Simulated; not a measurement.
# CuPd (Skaergaardite) under changes of volume

One of the cells (13.339 Å³/atom); the others are scaled copies at fixed shape and fractional positions:

```
Pd Cu
1.0
     2.98800    0.00000    0.00000
     0.00000    2.98800    0.00000
     0.00000    0.00000    2.98800
Pd Cu
1 1
Direct
  0.50000 0.50000 0.50000
  0.00000 0.00000 0.00000
```

```yaml
Program: an electronic-structure code
Functional: LDA
Potentials_or_basis: all-electron LAPW, scalar-relativistic
Cutoff: 296 eV (chosen from the basis error)
Basis_error_allowed: 0.001 eV/atom
k_mesh: 9 × 9 × 9
Occupations: fermi-dirac, width 0.05 eV
Spin: no spin polarisation
```

```csv
volume (Å³/atom),energy over the lowest point (meV/atom),pressure (GPa)
12.538,0.00,0.6
12.805,?,?
13.072,11.77,-7.2
13.339,26.65,-10.5
13.605,46.52,-13.3
13.872,70.71,-15.7
14.139,98.71,-17.8
```

What does the run at 12.805 Å³/atom give?

Energy over the lowest point 2.61 meV/atom; pressure -3.6 GPa.

Worked out: A Birch-Murnaghan fit of order 3 (a polynomial in V^(-2/3)) to the other rows has its minimum at 12.57 Å³/atom with B0 = V·E''(V) = 209 GPa and B' = 5.5. It gives 2.59 meV/atom at 12.805 Å³/atom, against the run's 2.61, and -dE/dV = -3.6 GPa, against -3.6.

Energies are extrapolated to zero smearing.

Timing: 7 timed runs behind this (LDA single point; inputs of 2 atoms) took 7 to 7.8 s of wall time each (median 7.1 s), on one thread of Intel Xeon 6975P-C (Granite Rapids). Launch command: `dft run input.yaml --threads 1 --pin off --max-ram 3072MiB --backend cpu --events-out ev --progress --plain --runs-dir out`. The hosts were shared with other jobs. The program was a development build.
